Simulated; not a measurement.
## YS: do energies and stresses tell the same story?

These are results of DFT PBEsol, scalar-relativistic, plane waves, PAW, not measurements.

Plane waves to 420 eV, a k mesh through Γ of 14×14×14 on the computed 2-atom cell and Gaussian smearing (0.10 eV); no spin polarisation.

Relaxed cell: Fm-3m, a = 5.460 Å, b = 5.460 Å, c = 5.460 Å, α = 90.00°, β = 90.00°, γ = 90.00°, 2 atoms in the primitive cell. Whether it is the stable form of this composition wasn't checked.

Energies at zero smearing and pressures from the stress tensor, at volumes with shape and atoms relaxed:
```json
{"V (Å³/atom)": "17.908", "E − E(first) (meV/atom)": "0.00", "P (GPa)": "17.36"}
{"V (Å³/atom)": "18.519", "E − E(first) (meV/atom)": "-55.47", "P (GPa)": "11.91"}
{"V (Å³/atom)": "19.129", "E − E(first) (meV/atom)": "-91.73", "P (GPa)": "7.27"}
{"V (Å³/atom)": "19.740", "E − E(first) (meV/atom)": "-111.67", "P (GPa)": "3.32"}
{"V (Å³/atom)": "20.350", "E − E(first) (meV/atom)": "-117.71", "P (GPa)": "-0.04"}
{"V (Å³/atom)": "20.961", "E − E(first) (meV/atom)": "-111.91", "P (GPa)": "-2.90"}
{"V (Å³/atom)": "21.571", "E − E(first) (meV/atom)": "-96.05", "P (GPa)": "-5.34"}
{"V (Å³/atom)": "22.385", "E − E(first) (meV/atom)": "-61.79", "P (GPa)": "-8.03"}
```

Q: Check P = −dE/dV between neighbouring volumes, and get the bulk modulus from the pressures alone.

A: With 1 eV/Å³ = 160.2 GPa:
| middle V (Å³/atom) | −ΔE/ΔV (GPa) | mean P (GPa) |
| --- | --- | --- |
| 18.214 | 14.556 | 14.636 |
| 18.824 | 9.517 | 9.587 |
| 19.435 | 5.232 | 5.293 |
| 20.045 | 1.585 | 1.639 |
| 20.656 | -1.520 | -1.472 |
| 21.266 | -4.163 | -4.121 |
| 21.978 | -6.742 | -6.684 |

The two differ by 0.08 GPa at most. The mean of two end pressures misses the average over a step by about ΔV² P″/12, up to 0.07 GPa here; with that taken off 0.01 GPa remains. Around V = 20.350 Å³/atom, the two neighbours give B = −V ΔP/ΔV = 20.350 × 6.22 / 1.221 = 103.7 GPa, against B0 = 103.4 GPa from the Birch–Murnaghan fit of the energies.

Spin polarisation was left out, and a magnetic state may lie lower.

Wall times with 2 atoms in the input, where recorded: PBEsol single point (8 runs), 3 to 20 s each on one thread of Arm Neoverse V1; PBEsol cell relaxation, 6.7 s on 2 threads of Arm Neoverse V2. Launch command of the longest: `dft run input.yaml --threads 1 --pin off --max-ram 2560MiB --backend cpu --events-out ev --progress --plain --runs-dir out`. The times give a sense of scale, and aren't a controlled comparison. The hosts were shared, and the program was a development build.
